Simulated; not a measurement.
**Structure optimisation: vanadium, bcc**

Level of theory: DFT, PBEsol, plane waves (420 eV) with PAW, scalar-relativistic. (PAW data from PBE, frozen cores regenerated.)

k-point mesh 15×15×15, Fermi-Dirac smearing 0.05 eV, starting moments 1.00 μB. Cell and atoms relax.

Starting structure:

```yaml
crystal:
  lattice:
    - [-1.512, 1.512, 1.512]
    - [1.512, -1.512, 1.512]
    - [1.512, 1.512, -1.512]
  atoms:
    - { symbol: V, position: [0.0, 0.0, 0.0], spin: 1.0 }
hamiltonian:
  xc: pbesol
  pseudopotentials:
    kind: paw
    paw:
      V: "pseudopotentials/V.paw"
basis:
  ecutwfc: 420
  fft_grid_basis: typed
kpoints:
  mp_grid: { grid: [15, 15, 15], shift: [0, 0, 0] }
magnetization:
  spin_polarized: true
scf:
  occupations: { method: fermi_dirac, width: 0.05 }
relax:
  max_steps: 60
  f_tol: 0.01
  cell: {}
```

Q: The pressure at the start is -11.5 GPa. By how much does the volume change?

A: From 13.83 to 12.94 Å³ per atom, -6.4 %. The final cell has a = 2.958 Å.

Q: How much energy does the relaxation gain?

A: 33.8 meV per atom.

Q: Which magnetic state does it end in?

A: non-magnetic.

A run of the PBEsol relaxation behind this took 4.6 s on 4 threads (processor not recorded). The program was a development build.
